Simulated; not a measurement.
TeH6O6: a ladder of calculations

Cell of run 1: a computed structure from the Materials Project (it need not be an observed phase).

```yaml
crystal:
  lattice:
    - [5.45482, 0.00000, 0.00000]
    - [-0.11141, 5.52866, 0.00000]
    - [-2.54729, -2.57786, 4.43389]
  atoms:
    - { symbol: Te, position: [0.99230, 0.99578, 0.99938] }
    - { symbol: H, position: [0.39929, 0.22321, 0.00623] }
    - { symbol: H, position: [0.81221, 0.78141, 0.45768] }
    - { symbol: H, position: [0.76643, 0.38068, 0.97367] }
    - { symbol: H, position: [0.58158, 0.75052, 0.97363] }
    - { symbol: H, position: [0.16489, 0.17287, 0.53466] }
    - { symbol: H, position: [0.21262, 0.59984, 0.99248] }
    - { symbol: O, position: [0.19536, 0.23088, 0.92874] }
    - { symbol: O, position: [0.72885, 0.75787, 0.57026] }
    - { symbol: O, position: [0.73043, 0.23246, 0.01623] }
    - { symbol: O, position: [0.78720, 0.75870, 0.06368] }
    - { symbol: O, position: [0.24363, 0.22370, 0.43202] }
    - { symbol: O, position: [0.25750, 0.76436, 0.97651] }
```

Atoms are numbered from 1 in the order listed; like atoms form one site, named after its first atom.

All runs are DFT with the program (plane waves and PAW, scalar-relativistic unless spin–orbit coupling is named, Γ-centred meshes, Fermi–Dirac smearing where given) in this cell.

Run 1: PBE, atoms as given; 420 eV, 5×4×5 k-points, smearing 0.02 eV.
Run 2: r2SCAN, atoms as given; 500 eV, 5×4×5 k-points, smearing 0.02 eV.
Run 3: PBE with spin–orbit coupling, atoms as given; 420 eV, 5×4×5 k-points, smearing 0.02 eV.

```json
{"run": "1", "Te V_zz (η)": "-9.99 (0.70)", "O8 V_zz (η)": "-12.94 (0.74)", "O9 V_zz (η)": "-15.38 (0.71)", "O11 V_zz (η)": "-12.80 (0.81)", "O12 V_zz (η)": "-15.28 (0.77)"}
{"run": "2", "Te V_zz (η)": "?", "O8 V_zz (η)": "?", "O9 V_zz (η)": "?", "O11 V_zz (η)": "?", "O12 V_zz (η)": "?"}
{"run": "3", "Te V_zz (η)": "-9.95 (0.70)", "O8 V_zz (η)": "-12.96 (0.74)", "O9 V_zz (η)": "-15.39 (0.71)", "O11 V_zz (η)": "-12.82 (0.81)", "O12 V_zz (η)": "-15.30 (0.77)"}
```

V_zz in 10²¹ V/m²; 5 of the 13 sets of like atoms are followed.

Question: Estimate the row of run 2.

Answer: Te: -10.15 (0.65); O8: -13.25 (0.74); O9: -15.71 (0.71); O11: -13.11 (0.81); O12: -15.59 (0.77). It lies nearest to run 1, from whose tensors on these sites it differs by 0.36 at most (largest principal value of the difference, on O11). Taken one at a time, the functional (r2SCAN with its higher cutoff) moves the tensors on these sites by up to 0.36 (largest principal value of the change, on O11), spin–orbit coupling by 0.04 (Te).

In runs 1, 2, 3 the atoms aren't at the calculated equilibrium (largest force 0.37, 0.84, 0.37 eV/Å).

Timing: 3 timed runs behind this (inputs of 13 atoms) needed 35 s to 3.9 min of wall time each, on one thread of Arm Neoverse V2. Launch command: `dft run input.yaml --threads 1 --pin off --max-ram 2560MiB --backend cpu --events-out ev --progress --plain --runs-dir out`. The hosts were shared, and the program was a development build.
